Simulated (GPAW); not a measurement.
# BaO (Fm-3m) in GPAW: a series of runs, part 2 of 3

GPAW 26.7.0.

### Step 4. Dielectric tensor, PBE

This run uses another cell than the first one, of 20.38 Å³/atom, 1.043 times its volume.

run.py reads:

```python
import numpy as np
from ase import Atoms
from ase.dft.bandgap import bandgap
from ase.io import write
from gpaw import GPAW, PW
from gpaw.response.df import DielectricFunction

atoms = Atoms(['Ba', 'O'],
              cell=[[0.0, 2.731543068, 2.731543068],
                    [2.731543068, 0.0, 2.731543068],
                    [2.731543068, 2.731543068, 0.0]],
              scaled_positions=[[0.0, 0.0, 0.0],
                                [0.5, 0.5, 0.5]],
              pbc=True)

calc = GPAW(mode=PW(600),
            xc='PBE',
            kpts={'size': (7, 7, 7), 'gamma': True},
            occupations={'name': 'fermi-dirac', 'width': 0.001},
            nbands=16,
            convergence={'density': 1e-06},
            maxiter=150,
            txt='gpaw.txt')
atoms.calc = calc
energy = atoms.get_potential_energy()
calc.write('gs.gpw')
write('result.traj', atoms)
print(f'Energy: {energy:.6f} eV')
print('Fermi level:', round(calc.get_fermi_level(), 4), 'eV')
print(f'Gap: {bandgap(calc)[0]:.4f} eV, direct: {bandgap(calc, direct=True)[0]:.4f} eV')

for size in [(19, 19, 19)]:
    name = 'x'.join(str(n) for n in size)
    dense = calc.fixed_density(kpts={'size': size, 'gamma': True},
                               nbands=34, convergence={'bands': 28, 'eigenstates': 1e-7},
                               update_fermi_level=True, txt=f'dense-{name}.txt')
    dense.write(f'{name}.gpw', mode='all')
    df = DielectricFunction(f'{name}.gpw', frequencies=np.array([0.0]), hilbert=False, eta=0.001,
                            ecut=80, nbands=28, intraband=False, txt=f'df-{name}.txt')
    for xc in ['RPA']:
        for direction in ['x', 'y', 'z', [0, 1, 1], [1, 0, 1], [1, 1, 0]]:
            e0, e = df.get_macroscopic_dielectric_constant(xc=xc, direction=direction)
            print(f'{name} {xc} {direction}: {e0:.4f} without, {e:.4f} with local fields')
```

Potentials or basis: GPAW PAW data sets (gpaw-data 1.2.1), pw.

The run is started by

```
$ OMP_NUM_THREADS=1 python run.py
```

gpaw.txt:

```text
__  _  _
 | _ |_)|_||  |
 |__||  | ||/\| - 26.7.0

Input parameters:
  mode=PW(ecut=600.0),
  convergence={'density': 1e-06},
  kpts=MonkhorstPack(size=(7, 7, 7), gamma=True),
  maxiter=150,
  nbands=16,
  occupations=Occupations(name='fermi-dirac', width=0.001),
  xc=XC(name='PBE')

Diagonalizing LCAO Hamiltonian
Converting LCAO to pw mode

                O

       Ba

Atoms  # Å, Bohr magnetons
|   | symbol |        x |        y |        z |    initial magnetic moments |
|---|--------|----------|----------|----------|-----------------------------|
| 0 |     Ba | 0.000000 | 0.000000 | 0.000000 | ( 0.0000,  0.0000,  0.0000) |
| 1 |      O | 2.731543 | 2.731543 | 2.731543 | ( 0.0000,  0.0000,  0.0000) |

Unit cell  # Å
| periodic |        x |        y |        z |  lengths |    angles |
|----------|----------|----------|----------|----------|-----------|
|      yes | 0.000000 | 2.731543 | 2.731543 | 3.862985 | 60.000000 |
|      yes | 2.731543 | 0.000000 | 2.731543 | 3.862985 | 60.000000 |
|      yes | 2.731543 | 2.731543 | 0.000000 | 3.862985 | 60.000000 |

Number of symmetries: 48
Symmetry operations  # r_c * U_cc + t_c -> r_c
|    | kind |            matrix            |
|----|------|------------------------------|
|  0 |  σ   |  1, 0, 0,  1, 0,-1,  1,-1, 0 |
|  1 |  C2  |  1, 0, 0,  1,-1, 0,  1, 0,-1 |
|  2 |  E   |  1, 0, 0,  0, 1, 0,  0, 0, 1 |
|  3 |  σ   |  1, 0, 0,  0, 0, 1,  0, 1, 0 |
|  4 |  C4  |  1, 0,-1,  1, 0, 0,  1,-1, 0 |
|  5 |  S6  |  1, 0,-1,  1,-1, 0,  1, 0, 0 |
|  6 |  σ   |  1, 0,-1,  0, 1,-1,  0, 0,-1 |
|  7 |  C3  |  1, 0,-1,  0, 0,-1,  0, 1,-1 |
|  8 |  S6  |  1,-1, 0,  1, 0, 0,  1, 0,-1 |
|  9 |  C4  |  1,-1, 0,  1, 0,-1,  1, 0, 0 |
| 10 |  C3  |  1,-1, 0,  0,-1, 1,  0,-1, 0 |
| 11 |  σ   |  1,-1, 0,  0,-1, 0,  0,-1, 1 |
| 12 |  σ   |  0, 1, 0,  1, 0, 0,  0, 0, 1 |
| 13 |  C4  |  0, 1, 0,  0, 1,-1, -1, 1, 0 |
| 14 |  C3  |  0, 1, 0,  0, 0, 1,  1, 0, 0 |
| 15 |  S6  |  0, 1, 0, -1, 1, 0,  0, 1,-1 |
| 16 |  C2  |  0, 1,-1,  1, 0,-1,  0, 0,-1 |
| 17 |  σ   |  0, 1,-1,  0, 1, 0, -1, 1, 0 |
| 18 |  S4  |  0, 1,-1,  0, 0,-1,  1, 0,-1 |
| 19 |  C4  |  0, 1,-1, -1, 1, 0,  0, 1, 0 |
| 20 |  C3  |  0, 0, 1,  1, 0, 0,  0, 1, 0 |
| 21 |  σ   |  0, 0, 1,  0, 1, 0,  1, 0, 0 |
| 22 |  S6  |  0, 0, 1,  0,-1, 1, -1, 0, 1 |
| 23 |  C4  |  0, 0, 1, -1, 0, 1,  0,-1, 1 |
| 24 |  S4  |  0, 0,-1,  1, 0,-1,  0, 1,-1 |
| 25 |  C3  |  0, 0,-1,  0, 1,-1,  1, 0,-1 |
| 26 |  C2  |  0, 0,-1,  0,-1, 0, -1, 0, 0 |
| 27 |  S6  |  0, 0,-1, -1, 0, 0,  0,-1, 0 |
| 28 |  S4  |  0,-1, 1,  1,-1, 0,  0,-1, 0 |
| 29 |  C4  |  0,-1, 1,  0, 0, 1, -1, 0, 1 |
| 30 |  C2  |  0,-1, 1,  0,-1, 0,  1,-1, 0 |
| 31 |  σ   |  0,-1, 1, -1, 0, 1,  0, 0, 1 |
[... 93 lines left out ...]
    core:    2
    charge:  0.0  # [|e|]
    compensation charges:
      type: gauss
      rc: 0.21  # [Å]
      lmax: 2
    cutoffs:
      filter: 1.17  # [Å]
      core: 0.83  # [Å]
    projectors
    | kind |    occ | energy [eV] | rcut [Å] |
    |------|--------|-------------|----------|
    |   2s |  2.000 |     -23.961 |    0.688 |
    |   2p |  4.000 |      -9.029 |    0.598 |
    |    s |        |       3.251 |    0.688 |
    |    p |        |      18.182 |    0.598 |
    |    d |        |       0.000 |    0.619 |

    Using partial waves for O as LCAO basis

Reference energy: -223318.694812  # eV

eigensolver:
  PPCG
  Converge bands: occupied
  niter=2

density mixing:
  MSR1-Mixer
  Pratt-step length: 0.05
  Maximum mixing coefficient: 0.75
  Old densities: 10
  SVD Regularization: 0.005
  Good broyden scale: 1.0
  Trust region scale: 1.0
  Backstep threshold: 4.0
  History deletion threshold: 6.0
  Fourier metric: weight=20.0, sigma=0.015

occupation numbers:
  Fermi-Dirac:
    width: 0.0010  # eV

poisson solver:
  ecut: 4800.0  # eV

xc functional:
  name: PBE with 2 nearest neighbor stencil

convergence criteria:
- Maximum integral of absolute [dens]ity change: 1e-06 electrons / valence electron
- Maximum [total energy] change in last 3 cyles: 0.0005 eV / valence electron
- Maximum integral of absolute [eigenst]ate change: 4e-08 eV^2 / valence electron
maximum number of iterations: 150

SCF iterations
|iter     | |      energy | eigst |  dens |
|---------|-|-------------|-------|-------|
|iter:   1| |  -13.731079 | +0.29 |       |
|iter:   2| |  -13.155157 | -2.01 | -0.89 |
|iter:   3| |  -11.921323 | -1.31 | -0.95 |
|iter:   4| |  -11.884347 | -2.39 | -1.39 |
|iter:   5| |  -11.886361 | -3.13 | -1.63 |
|iter:   6| |  -11.885553c| -4.26 | -2.38 |
|iter:   7| |  -11.885738c| -4.72 | -2.79 |
|iter:   8| |  -11.885737c| -6.49 | -3.45 |
|iter:   9| |  -11.885738c| -7.29 | -4.10 |
|iter:  10| |  -11.885738c| -7.91c| -4.87 |
|iter:  11| |  -11.885738c| -8.48c| -5.34 |
|iter:  12| |  -11.885738c| -9.68c| -6.31c|

Converged in 12 steps
Energy contributions relative to reference atoms: (reference = -223318.694812)

Energy contributions:
  Kinetic:          17.697566
  Coulomb:         -14.443158
  Zero:              0.095411
  External:          0.000000
  Xc:              -15.235558
  Entropy:          -0.000000
  Spinorbit:         0.000000
  ----------------------------
  Free energy:     -11.885738
  Extrapolated:    -11.885738

dipole moment: (-33.061858, -33.061858, -33.061858)  # |e|*Ang

Fermi level: 8.260
Eigenvalues  # (at kpt = [0.000, 0.000, 0.000])
| band index |      eig [eV] | occ [0-2] |
|------------|---------------|-----------|
|          0 |       -18.241 |     2.000 |
|          1 |        -7.476 |     2.000 |
|          2 |        -2.699 |     2.000 |
|          3 |        -2.699 |     2.000 |
|          4 |        -2.699 |     2.000 |
|          5 |         7.156 |     2.000 |
[... 8 lines left out ...]
|         14 |        17.336 |     0.000 |
|         15 |        26.435 |     0.000 |

Gap: 1.992 eV
Transition (v -> c):
  (s=0, k=15, n=7, [0.43, 0.43, -0.14]) -> (s=0, k=16, n=8, [0.43, 0.43, 0.00])
Direct/indirect transitions are different
Direct gap: 2.183 eV
Transition at: (s=0, k=16, n=7, [0.43, 0.43, 0.00])
# Writing to gs.gpw (mode='')
```

stdout:

```text
Energy: -11.885738 eV
Fermi level: 8.2596 eV
Gap: 1.9922 eV, direct: 2.1828 eV
19x19x19 RPA x: 4.4699 without, 4.0731 with local fields
19x19x19 RPA y: 4.4699 without, 4.0731 with local fields
19x19x19 RPA z: 4.4699 without, 4.0731 with local fields
19x19x19 RPA [0, 1, 1]: 4.4699 without, 4.0731 with local fields
19x19x19 RPA [1, 0, 1]: 4.4699 without, 4.0731 with local fields
19x19x19 RPA [1, 1, 0]: 4.4699 without, 4.0731 with local fields
```

df-19x19x19.txt:

```text
FrequencyGridDescriptor(from 0.000 to 0.000 eV, 1 points)
FrequencyGridDescriptor(from 0.000 to 0.000 eV, 1 points)

Calculating chi0 body with:
    Ground state adapter containing:
    Number of spins: 1
    Number of kpoints: 6859
    Number of irreducible kpoints: 220
    Number of completely occupied states: 8
    Number of partially occupied states: 8

    Linear response parametrization:
    q_c: [0.0, 0.0, 0.0]
    Number of frequency points: 1
    Planewave cutoff: 80.0
    Number of bands: 28
    Number of planewaves: 59
    Broadening (eta): 0.001

Integrating chi0 body.

Symmetries of q_c:
    Direct symmetries (Uq -> q): 48
    Indirect symmetries (TUq -> q): 0
In total 48 allowed symmetries.

Integral kind: response function

Calculating chi0 optical extensions with:
    Ground state adapter containing:
    Number of spins: 1
    Number of kpoints: 6859
    Number of irreducible kpoints: 220
    Number of completely occupied states: 8
    Number of partially occupied states: 8

    Linear response parametrization:
    Number of frequency points: 1
    Planewave cutoff: 80.0
    Number of bands: 28
    Number of planewaves: 59
    Broadening (eta): 0.001
Integrating chi0 head and wings.

Symmetries of q_c:
    Direct symmetries (Uq -> q): 48
    Indirect symmetries (TUq -> q): 0
In total 48 allowed symmetries.

Integral kind: response function wings

Finished calculating chi0
```

What came out:

- Free energy: -11.8857 eV
- Band gap on the k mesh: 1.99 eV, indirect (least direct gap 2.18 eV)
- Electronic dielectric tensor (diagonal): 4.07

Electronic dielectric tensor:
```
4.07 0.00 0.00
0.00 4.07 0.00
0.00 0.00 4.07
```

Caveat: the long-wavelength limit can be off by a per cent or two; spin-orbit coupling is left out, which moves the levels of the heavy elements; an odd mesh through Γ misses points on the zone boundary, where band edges often lie. Expect the measured gap to be larger: semilocal functionals such as PBE lack the derivative discontinuity.

### Step 5. Dielectric tensor, PBE

This run uses another cell than the first one, of 20.80 Å³/atom, 1.064 times its volume.

Edit run.py of step 4 so:

```diff
@@ -8,5 +8,5 @@
 atoms = Atoms(['Ba', 'O'],
-              cell=[[0.0, 2.731543068, 2.731543068],
-                    [2.731543068, 0.0, 2.731543068],
-                    [2.731543068, 2.731543068, 0.0]],
+              cell=[[0.0, 2.75, 2.75],
+                    [2.75, 0.0, 2.75],
+                    [2.75, 2.75, 0.0]],
               scaled_positions=[[0.0, 0.0, 0.0],
```

Potentials or basis: GPAW PAW data sets (gpaw-data 1.2.1), pw.

The run is started by

```
$ OMP_NUM_THREADS=1 python run.py
```

gpaw.txt:

```text
__  _  _
 | _ |_)|_||  |
 |__||  | ||/\| - 26.7.0

Input parameters:
  mode=PW(ecut=600.0),
  convergence={'density': 1e-06},
  kpts=MonkhorstPack(size=(7, 7, 7), gamma=True),
  maxiter=150,
  nbands=16,
  occupations=Occupations(name='fermi-dirac', width=0.001),
  xc=XC(name='PBE')

Diagonalizing LCAO Hamiltonian
Converting LCAO to pw mode

                O

       Ba

Atoms  # Å, Bohr magnetons
|   | symbol |        x |        y |        z |    initial magnetic moments |
|---|--------|----------|----------|----------|-----------------------------|
| 0 |     Ba | 0.000000 | 0.000000 | 0.000000 | ( 0.0000,  0.0000,  0.0000) |
| 1 |      O | 2.750000 | 2.750000 | 2.750000 | ( 0.0000,  0.0000,  0.0000) |

Unit cell  # Å
| periodic |        x |        y |        z |  lengths |    angles |
|----------|----------|----------|----------|----------|-----------|
|      yes | 0.000000 | 2.750000 | 2.750000 | 3.889087 | 60.000000 |
|      yes | 2.750000 | 0.000000 | 2.750000 | 3.889087 | 60.000000 |
|      yes | 2.750000 | 2.750000 | 0.000000 | 3.889087 | 60.000000 |

Number of symmetries: 48
Symmetry operations  # r_c * U_cc + t_c -> r_c
|    | kind |            matrix            |
|----|------|------------------------------|
|  0 |  σ   |  1, 0, 0,  1, 0,-1,  1,-1, 0 |
|  1 |  C2  |  1, 0, 0,  1,-1, 0,  1, 0,-1 |
|  2 |  E   |  1, 0, 0,  0, 1, 0,  0, 0, 1 |
|  3 |  σ   |  1, 0, 0,  0, 0, 1,  0, 1, 0 |
|  4 |  C4  |  1, 0,-1,  1, 0, 0,  1,-1, 0 |
|  5 |  S6  |  1, 0,-1,  1,-1, 0,  1, 0, 0 |
|  6 |  σ   |  1, 0,-1,  0, 1,-1,  0, 0,-1 |
[... 155 lines left out ...]
  Fourier metric: weight=20.0, sigma=0.015

occupation numbers:
  Fermi-Dirac:
    width: 0.0010  # eV

poisson solver:
  ecut: 4800.0  # eV

xc functional:
  name: PBE with 2 nearest neighbor stencil

convergence criteria:
- Maximum integral of absolute [dens]ity change: 1e-06 electrons / valence electron
- Maximum [total energy] change in last 3 cyles: 0.0005 eV / valence electron
- Maximum integral of absolute [eigenst]ate change: 4e-08 eV^2 / valence electron
maximum number of iterations: 150

SCF iterations
|iter     | |      energy | eigst |  dens |
|---------|-|-------------|-------|-------|
|iter:   1| |  -13.750328 | +0.30 |       |
|iter:   2| |  -13.174370 | -2.01 | -0.89 |
|iter:   3| |  -11.950505 | -1.32 | -0.95 |
|iter:   4| |  -11.912165 | -2.35 | -1.39 |
|iter:   5| |  -11.914227 | -3.11 | -1.62 |
|iter:   6| |  -11.913294c| -4.22 | -2.37 |
|iter:   7| |  -11.913484c| -4.68 | -2.78 |
|iter:   8| |  -11.913483c| -6.47 | -3.44 |
|iter:   9| |  -11.913484c| -7.28 | -4.08 |
|iter:  10| |  -11.913484c| -7.90c| -4.86 |
|iter:  11| |  -11.913484c| -8.45c| -5.32 |
|iter:  12| |  -11.913484c| -9.64c| -6.31c|

Converged in 12 steps
Energy contributions relative to reference atoms: (reference = -223318.694812)

Energy contributions:
  Kinetic:          16.062193
  Coulomb:         -13.158041
  Zero:              0.097984
  External:          0.000000
  Xc:              -14.915619
  Entropy:          -0.000000
  Spinorbit:         0.000000
  ----------------------------
  Free energy:     -11.913484
  Extrapolated:    -11.913484

dipole moment: (-33.283486, -33.283486, -33.283486)  # |e|*Ang

Fermi level: 7.944
Eigenvalues  # (at kpt = [0.000, 0.000, 0.000])
| band index |      eig [eV] | occ [0-2] |
|------------|---------------|-----------|
|          0 |       -18.489 |     2.000 |
|          1 |        -7.671 |     2.000 |
|          2 |        -2.991 |     2.000 |
|          3 |        -2.991 |     2.000 |
|          4 |        -2.991 |     2.000 |
|          5 |         6.953 |     2.000 |
[... 8 lines left out ...]
|         14 |        17.079 |     0.000 |
|         15 |        26.002 |     0.000 |

Gap: 2.064 eV
Transition (v -> c):
  (s=0, k=15, n=7, [0.43, 0.43, -0.14]) -> (s=0, k=16, n=8, [0.43, 0.43, 0.00])
Direct/indirect transitions are different
Direct gap: 2.241 eV
Transition at: (s=0, k=16, n=7, [0.43, 0.43, 0.00])
# Writing to gs.gpw (mode='')
```

df-19x19x19.txt:

```text
FrequencyGridDescriptor(from 0.000 to 0.000 eV, 1 points)
FrequencyGridDescriptor(from 0.000 to 0.000 eV, 1 points)

Calculating chi0 body with:
    Ground state adapter containing:
    Number of spins: 1
    Number of kpoints: 6859
    Number of irreducible kpoints: 220
    Number of completely occupied states: 8
    Number of partially occupied states: 8

    Linear response parametrization:
    q_c: [0.0, 0.0, 0.0]
    Number of frequency points: 1
    Planewave cutoff: 80.0
    Number of bands: 28
    Number of planewaves: 65
    Broadening (eta): 0.001

Integrating chi0 body.

Symmetries of q_c:
    Direct symmetries (Uq -> q): 48
    Indirect symmetries (TUq -> q): 0
In total 48 allowed symmetries.

Integral kind: response function

Calculating chi0 optical extensions with:
    Ground state adapter containing:
    Number of spins: 1
    Number of kpoints: 6859
    Number of irreducible kpoints: 220
    Number of completely occupied states: 8
    Number of partially occupied states: 8

    Linear response parametrization:
    Number of frequency points: 1
    Planewave cutoff: 80.0
    Number of bands: 28
    Number of planewaves: 65
    Broadening (eta): 0.001
Integrating chi0 head and wings.

Symmetries of q_c:
    Direct symmetries (Uq -> q): 48
    Indirect symmetries (TUq -> q): 0
In total 48 allowed symmetries.

Integral kind: response function wings

Finished calculating chi0
```

Results:

| Property | Result |
| --- | --- |
| Free energy | -11.9135 eV |
| Band gap on the k mesh | 2.06 eV, indirect (least direct gap 2.24 eV) |
| Electronic dielectric tensor (diagonal) | 4.04 |

Electronic dielectric tensor:
```
4.04 0.00 0.00
0.00 4.04 0.00
0.00 0.00 4.04
```

Caveat: the long-wavelength limit can be off by a per cent or two; spin-orbit coupling is left out, which moves the levels of the heavy elements; an odd mesh through Γ misses points on the zone boundary, where band edges often lie.

(Part 2 of 3 ends here.)
